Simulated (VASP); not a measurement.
# Al3Au (I4/mmm) in VASP: notebook, part 3 of 3

VASP 6.6.1. The steps go on from the part before.

## (10) Equation of state, PBE

No new run: the results of the series are fitted here.

What came out:

```
Equilibrium volume                        : 16.69 Å³/atom
Bulk modulus at fixed shape and positions : 94 GPa
Pressure derivative of the bulk modulus   : 4.8
```

Energy against volume, from the lowest point:
```
volume (Å³/atom)  energy (meV/atom)
          15.642              21.94
          15.974               9.82
          16.307               2.69
          16.640               0.00
          16.973               1.28
          17.306               6.08
          17.638              14.03
```

Caveat: the cell was scaled at fixed shape and fractional positions, which overstates the stiffness of a crystal with free parameters, most of all of layers and chains. Spin-orbit coupling is left out, which matters for the levels of Au.

## (11) Single point, PBEsol

INCAR reads:

```
SYSTEM = Al3Au
ALGO = Normal
EDIFF = 1E-7
ENCUT = 520
GGA = PS
ISIF = 2
ISMEAR = -1
LASPH = .TRUE.
LCHARG = .FALSE.
LREAL = .FALSE.
LWAVE = .FALSE.
NBANDS = 18
NELM = 60
PREC = Accurate
SIGMA = 0.05
```

KPOINTS reads:

```
k-points
0
G
  9 9 9
  0 0 0
```

POSCAR reads:

```
Al3Au
1.0
   -2.0253330000      2.0253330000      4.0566000000
    2.0253330000     -2.0253330000      4.0566000000
    2.0253330000      2.0253330000     -4.0566000000
Au Al
1 3
Direct
    0.0000000000      0.0000000000      0.0000000000
    0.5000000000      0.5000000000      0.0000000000
    0.2500000000      0.7500000000      0.5000000000
    0.7500000000      0.2500000000      0.5000000000
```

Potentials or basis: VASP PAW PBE potentials, release 64 (Au, Al).

Launch:

```sh
cat potpaw_PBE.64/Au/POTCAR potpaw_PBE.64/Al/POTCAR > POTCAR
mpirun -np 1 vasp_std > vasp.out
```

OUTCAR:

```text
SYSTEM = Al3Au
   EDIFF = 1E-7
   ENCUT = 520
   GGA = PS
   ISIF = 2
   ISMEAR = -1
   LASPH = .TRUE.
   LREAL = .FALSE.
   NELM = 60
   PREC = Accurate

 ion  position               nearest neighbor table
   1  0.000  0.000  0.000-   2 2.86   2 2.86   2 2.86   2 2.86   4 2.87   3 2.87   4 2.87   3 2.87
                             4 2.87   4 2.87   3 2.87   3 2.87
   2  0.500  0.500  0.000-   1 2.86   1 2.86   1 2.86   1 2.86   4 2.87   3 2.87   4 2.87   4 2.87
                             3 2.87   3 2.87   4 2.87   3 2.87
[... 705 lines left out ...]
 [... further k-points ...]
[... 5 lines left out ...]
  --------------------------------------------------------------------------------------
  -------------------------------------------------------------------------------------
  Total       -1.0579152     -1.0579152     -1.2334682      0.0000000      0.0000000      0.0000000
  in kB      -25.4651589    -25.4651589    -29.6909081      0.0000000      0.0000000      0.0000000
  external PRESSURE =     -26.8737420 kB  Pullay stress =       0.0000000 kB

 VOLUME and BASIS-vectors are now :
 -----------------------------------------------------------------------------
  energy-cutoff  :      520.00
  volume of cell :       66.56
      direct lattice vectors                 reciprocal lattice vectors
    -2.025333000  2.025333000  4.056600000     0.000000000  0.246872983  0.123255929
     2.025333000 -2.025333000  4.056600000     0.246872983  0.000000000  0.123255929
     2.025333000  2.025333000 -4.056600000     0.246872983  0.246872983  0.000000000

 POSITION                                       TOTAL-FORCE (eV/Angst)
 -----------------------------------------------------------------------------------
      0.00000      0.00000      0.00000        -0.000000      0.000000     -0.000000
      0.00000      0.00000      4.05660        -0.000000      0.000000     -0.000000
      2.02533      0.00000      2.02830         0.000000     -0.000000      0.000000
      0.00000      2.02533      2.02830        -0.000000      0.000000     -0.000000
 -----------------------------------------------------------------------------------
    total drift:                               -0.000000     -0.000000      0.000000

  FREE ENERGIE OF THE ION-ELECTRON SYSTEM (eV)
  ---------------------------------------------------
  free  energy   TOTEN  =       -16.7394128605 eV

  energy  without entropy=      -16.7279141773  energy(sigma->0) =      -16.73366352
```

Run time: 63 s. Hardware: 1 thread of Intel Xeon 6975P-C (Granite Rapids), shared host; peak memory 0.28 GiB.

Results:

| Item | Value |
| --- | --- |
| Free energy | -16.7394 eV |
| Pressure | -2.7 GPa |
| Band gap on the k mesh | none (metal or under the smearing width) |

Stress tensor (GPa, compression positive):
```
-2.55  0.00  0.00
 0.00 -2.55  0.00
 0.00  0.00 -2.97
```

Caveat: the PAW data sets were made with another functional, which shifts forces and pressure a little. The run has no spin-orbit coupling, so splittings on Au are missing.

## (12) Equation of state, PBEsol, 15.64 Å³/atom (volume scaled by 0.94)

INCAR is that of step 11.

KPOINTS is that of step 11.

POSCAR reads:

```
Al3Au
1.0
   -1.9839880723      1.9839880723      3.9737890086
    1.9839880723     -1.9839880723      3.9737890086
    1.9839880723      1.9839880723     -3.9737890086
Au Al
1 3
Direct
    0.0000000000      0.0000000000      0.0000000000
    0.5000000000      0.5000000000      0.0000000000
    0.2500000000      0.7500000000      0.5000000000
    0.7500000000      0.2500000000      0.5000000000
```

Potentials or basis: VASP PAW PBE potentials, release 64 (Au, Al).

Launch:

```sh
cat potpaw_PBE.64/Au/POTCAR potpaw_PBE.64/Al/POTCAR > POTCAR
mpirun -np 1 vasp_std > vasp.out
```

It took 53 s on 1 thread of Intel Xeon 6975P-C (Granite Rapids), shared host; peak memory 0.23 GiB.

The run converged. Its results:

* Free energy: -16.7289 eV
* Pressure: 3.8 GPa
* Band gap on the k mesh: none (metal or under the smearing width)

Caveat: the PAW data sets were made with another functional, which shifts forces and pressure a little.

## (13) Equation of state, PBEsol, 15.97 Å³/atom (volume scaled by 0.96)

INCAR is that of step 12.

KPOINTS is that of step 12.

POSCAR reads:

```
Al3Au
1.0
   -1.9979602797      1.9979602797      4.0017743603
    1.9979602797     -1.9979602797      4.0017743603
    1.9979602797      1.9979602797     -4.0017743603
Au Al
1 3
Direct
    0.0000000000      0.0000000000      0.0000000000
    0.5000000000      0.5000000000      0.0000000000
    0.2500000000      0.7500000000      0.5000000000
    0.7500000000      0.2500000000      0.5000000000
```

Launch:

```sh
cat potpaw_PBE.64/Au/POTCAR potpaw_PBE.64/Al/POTCAR > POTCAR
mpirun -np 1 vasp_std > vasp.out
```

Wall time 45 s (1 thread of Intel Xeon 6975P-C (Granite Rapids), shared host); peak memory 0.25 GiB.

It converged, with:

```yaml
Free_energy: -16.7508 eV
Pressure: 1.4 GPa
Band_gap_on_the_k_mesh: none (metal or under the smearing width)
```

Caveat: the PAW data sets were made with another functional, which shifts forces and pressure a little.

## (14) Equation of state, PBEsol, 16.31 Å³/atom (volume scaled by 0.98)

INCAR is that of step 13.

KPOINTS is that of step 13.

POSCAR reads:

```
Al3Au
1.0
   -2.0117397515      2.0117397515      4.0293736763
    2.0117397515     -2.0117397515      4.0293736763
    2.0117397515      2.0117397515     -4.0293736763
Au Al
1 3
Direct
    0.0000000000      0.0000000000      0.0000000000
    0.5000000000      0.5000000000      0.0000000000
    0.2500000000      0.7500000000      0.5000000000
    0.7500000000      0.2500000000      0.5000000000
```

Launch:

```sh
cat potpaw_PBE.64/Au/POTCAR potpaw_PBE.64/Al/POTCAR > POTCAR
mpirun -np 1 vasp_std > vasp.out
```

Wall time 69 s (1 thread of Intel Xeon 6975P-C (Granite Rapids), shared host); peak memory 0.28 GiB.

The run converged. Its results:

```yaml
Free_energy: -16.7536 eV
Pressure: -0.8 GPa
Band_gap_on_the_k_mesh: none (metal or under the smearing width)
```

Caveat: the PAW data sets were made with another functional, which shifts forces and pressure a little.

## (15) Equation of state, PBEsol, 16.97 Å³/atom (volume scaled by 1.02)

INCAR is that of step 14.

KPOINTS is that of step 14.

POSCAR reads:

```
Al3Au
1.0
   -2.0387461922      2.0387461922      4.0834656836
    2.0387461922     -2.0387461922      4.0834656836
    2.0387461922      2.0387461922     -4.0834656836
Au Al
1 3
Direct
    0.0000000000      0.0000000000      0.0000000000
    0.5000000000      0.5000000000      0.0000000000
    0.2500000000      0.7500000000      0.5000000000
    0.7500000000      0.2500000000      0.5000000000
```

Potentials or basis: VASP PAW PBE potentials, release 64 (Au, Al).

Launch:

```sh
cat potpaw_PBE.64/Au/POTCAR potpaw_PBE.64/Al/POTCAR > POTCAR
mpirun -np 1 vasp_std > vasp.out
```

It took 71 s on 1 thread of Intel Xeon 6975P-C (Granite Rapids), shared host; peak memory 0.28 GiB.

Results (log left out):

- Free energy: -16.7101 eV
- Pressure: -4.4 GPa
- Band gap on the k mesh: none (metal or under the smearing width)

Caveat: the PAW data sets were made with another functional, which shifts forces and pressure a little.

## (16) Equation of state, PBEsol, 17.31 Å³/atom (volume scaled by 1.04)

INCAR is that of step 15.

KPOINTS is that of step 15.

POSCAR reads:

```
Al3Au
1.0
   -2.0519851748      2.0519851748      4.1099824375
    2.0519851748     -2.0519851748      4.1099824375
    2.0519851748      2.0519851748     -4.1099824375
Au Al
1 3
Direct
    0.0000000000      0.0000000000      0.0000000000
    0.5000000000      0.5000000000      0.0000000000
    0.2500000000      0.7500000000      0.5000000000
    0.7500000000      0.2500000000      0.5000000000
```

Launch:

```sh
cat potpaw_PBE.64/Au/POTCAR potpaw_PBE.64/Al/POTCAR > POTCAR
mpirun -np 1 vasp_std > vasp.out
```

Run time: 67 s. Hardware: 1 thread of Intel Xeon 6975P-C (Granite Rapids), shared host; peak memory 0.28 GiB.

It converged, with:

| Quantity | Value |
| --- | --- |
| Free energy | -16.6674 eV |
| Pressure | -5.9 GPa |
| Band gap on the k mesh | none (metal or under the smearing width) |

Caveat: the PAW data sets were made with another functional, which shifts forces and pressure a little.

## (17) Equation of state, PBEsol, 17.64 Å³/atom (volume scaled by 1.06)

INCAR is that of step 16.

KPOINTS is that of step 16.

POSCAR reads:

```
Al3Au
1.0
   -2.0650554965      2.0650554965      4.1361613754
    2.0650554965     -2.0650554965      4.1361613754
    2.0650554965      2.0650554965     -4.1361613754
Au Al
1 3
Direct
    0.0000000000      0.0000000000      0.0000000000
    0.5000000000      0.5000000000      0.0000000000
    0.2500000000      0.7500000000      0.5000000000
    0.7500000000      0.2500000000      0.5000000000
```

Launch:

```sh
cat potpaw_PBE.64/Au/POTCAR potpaw_PBE.64/Al/POTCAR > POTCAR
mpirun -np 1 vasp_std > vasp.out
```

Run time: 77 s. Hardware: 1 thread of Intel Xeon 6975P-C (Granite Rapids), shared host; peak memory 0.28 GiB.

Results (log left out):

```yaml
Free_energy: -16.6128 eV
Pressure: -7.3 GPa
Band_gap_on_the_k_mesh: none (metal or under the smearing width)
```

Caveat: the PAW data sets were made with another functional, which shifts forces and pressure a little.

## (18) Single point, PBEsol (atoms moved at random, drawn with an rms of 0.05 Å)

INCAR is that of step 17.

KPOINTS is that of step 17.

POSCAR reads:

```
Al3Au
1.0
   -2.0253330000      2.0253330000      4.0566000000
    2.0253330000     -2.0253330000      4.0566000000
    2.0253330000      2.0253330000     -4.0566000000
Au Al
1 3
Direct
    0.0070780000     -0.0048260000      0.0021410000
    0.5089980000      0.5075990000     -0.0002510000
    0.2526120000      0.7598880000      0.4943870000
    0.7382920000      0.2419320000      0.4866300000
```

Potentials or basis: VASP PAW PBE potentials, release 64 (Au, Al).

Launch:

```sh
cat potpaw_PBE.64/Au/POTCAR potpaw_PBE.64/Al/POTCAR > POTCAR
mpirun -np 1 vasp_std > vasp.out
```

It took 4.5 min on 1 thread of Intel Xeon 6975P-C (Granite Rapids), shared host; peak memory 0.55 GiB.

The run converged. Its results:

```
Free energy            : -16.7225 eV
Pressure               : -2.5 GPa
Largest force          : 0.278 eV/Å
Band gap on the k mesh : none (metal or under the smearing width)
```

Forces on the atoms (eV/Å):
```
Au   0.020 -0.055  0.055
Al  -0.046 -0.009 -0.233
Al  -0.061  0.015 -0.081
Al   0.088  0.049  0.259
```

Stress tensor (GPa, compression positive):
```
-2.05  0.00  0.05
 0.00 -2.70  0.01
 0.05  0.01 -2.69
```

Levels at points of the mesh, in eV from the Fermi level:
```
           k point  band 7  band 8  band 9  band 10  band 11  band 12  band 13  band 14
(0.00, 0.00, 0.00)   -2.61   -0.02    0.06     0.34     0.68     0.77     0.83     1.00
```

Caveat: the PAW data sets were made with another functional, which shifts forces and pressure a little.

## (19) Equation of state, PBEsol

Potentials or basis: VASP PAW PBE potentials, release 64 (Au, Al).

This step only gathers the single runs of the series.

Results:

* Equilibrium volume: 16.19 Å³/atom
* Bulk modulus at fixed shape and positions: 104 GPa
* Pressure derivative of the bulk modulus: 4.8

Energy against volume, from the lowest point:
```csv
volume (Å³/atom),energy (meV/atom)
15.642,6.18
15.974,0.70
16.307,0.00
16.640,3.55
16.973,10.88
17.306,21.55
17.638,35.20
```

Caveat: the cell was scaled at fixed shape and fractional positions, which overstates the stiffness of a crystal with free parameters, most of all of layers and chains; the PAW data sets were made with another functional, which shifts forces and pressure a little. The run has no spin-orbit coupling, so splittings on Au are missing.

## (20) Overview

```tsv
task	level	cell	ladder	gap on the mesh (eV)	pressure (GPa)	V0 of scaled cells (Å³/atom)	B0 (GPa)	largest force (eV/Å)
single point	PBE	as given	-	none	0.3	-	-	-
single point	PBE	atoms moved at random, drawn with an rms of 0.05 Å	-	none	0.5	-	-	0.28
equation of state	PBE	as given	-	-	-	16.69	94	-
single point	PBEsol	as given	free	none	-2.7	-	-	-
single point	PBEsol	atoms moved at random, drawn with an rms of 0.05 Å	free	none	-2.5	-	-	0.28
equation of state	PBEsol	as given	free	-	-	16.19	104	-
```

Alike in all rows: potentials or basis VASP PAW PBE potentials, release 64 (Au, Al); no spin polarisation; k mesh 9 × 9 × 9; cutoff (eV) 520; smearing fermi-dirac 0.05 eV.

Caveats: the PAW data sets were made with another functional, which shifts forces and pressure a little (some runs); the cell was scaled at fixed shape and fractional positions, which overstates the stiffness of a crystal with free parameters, most of all of layers and chains (some runs).

Total energies depend on the potentials used, so only differences within one code and one set of settings carry meaning.
